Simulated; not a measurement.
Free-standing chains of the atoms of MgTe, named by their start (strip: triangular double chain, ladder: square double chain); atoms and period are relaxed, and energies count from relaxed bulk MgTe (F-43m, not its usual structure, 34.48 Å³/atom, gap on the mesh 2.33 eV).

Computed with an electronic-structure code, DFT PBE, scalar-relativistic, plane waves, PAW.

Cutoff 420 eV; k points 1×1×13 on the computed 2-atom cell (Γ-centred); Gaussian smearing, width 0.05 eV; collinear spin from starting moments 0.5 0.5 μB.

Start (dimerised chain):

```
CELL_PARAMETERS angstrom
9.00000 0.00000 0.00000
0.00000 9.30000 0.00000
0.00000 0.00000 5.07351
ATOMIC_POSITIONS crystal
Mg 0.50000 0.50000 0.00000
Te 0.50000 0.50000 0.46500
```

Q: Relax it.

A: The free energy falls by 112 meV/atom.

| Item | Value |
| --- | --- |
| excess energy (eV per host atom) | 0.963 |
| period (Å) | 5.082 |
| gap on the mesh (eV) | 1.61 |
| highest filled level or Fermi level under vacuum (eV) | 5.39 |
| size of the moment (μB per cell) | 0.00 |

Relaxed structure:
```yaml
crystal:
  lattice:
    - [9.00000, 0.00000, 0.00000]
    - [0.00000, 9.30000, 0.00000]
    - [0.00000, 0.00000, 5.08187]
  atoms:
    - { symbol: Mg, position: [0.50000, 0.50000, 0.98249] }
    - { symbol: Te, position: [0.50000, 0.50000, 0.48251] }
```

Spin-orbit coupling is left out, which matters for the bands of heavy elements. An odd mesh misses points on the zone edge, so a gap read on it can be too wide.

Each run keeps its start's symmetry and one magnetic start, so lower states can exist.

The run took 49 s on 2 threads of Arm Neoverse V1 (shared host), peak memory 0.6 GiB.